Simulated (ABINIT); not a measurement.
Runs of ABINIT 10.8.3 (patched build) on LuSe. Symmetry: Fm-3m, No. 225, cubic system. Conventional cell: a = 5.576 Å, b = 5.576 Å, c = 5.576 Å, α = 90.00°, β = 90.00°, γ = 90.00°. Lu (site symmetry m-3m) is surrounded by 6 Se at 2.79 Å. Se (site symmetry m-3m) is surrounded by 6 Lu at 2.79 Å. 

| potentials or basis | cutoff (eV) | fine-grid cutoff | V0 of scaled cells (Å³/atom) | B0 (GPa) |
| --- | --- | --- | --- | --- |
| PseudoDojo NC SR PBE v0.5 standard | 1361 | - | 22.40 | 80 |
| PseudoDojo NC SR PBE v0.4.1 standard | 1442 | - | 22.40 | 80 |
| PseudoDojo NC SR PBE v0.4 lanthanides 3+ (4f in core; v0.4.1 standard for the other elements) | 1170 | - | 22.21 | 84 |
| JTH PAW PBE v2.0 | 626 | 1224.51 eV | 22.65 | (a) |
| unnamed-code PAW PBE default generated set, frozen core | 419 | 838.111 eV | (b) | 81 |

Alike in all rows: task equation of state; level PBE; no spin polarisation; cell as given; k mesh 6 × 6 × 6; smearing fermi-dirac 0.05 eV.

Problem. Estimate the missing entries.

Solution. (a) 79; (b) 22.43.

Caveats: pressures at fixed basis lie under the slope of the energies; the atomic spheres overlap (some runs).

Time and hardware: 5 timed runs behind this (PBE equation of state; inputs of 2 atoms) took 4.3 to 14 min of wall time each (median 9.1 min), on one thread of Intel Xeon Platinum 8375C (Ice Lake). Launch command: `abinit run.abi > log 2>&1`. The hosts were shared, so the times are rough.
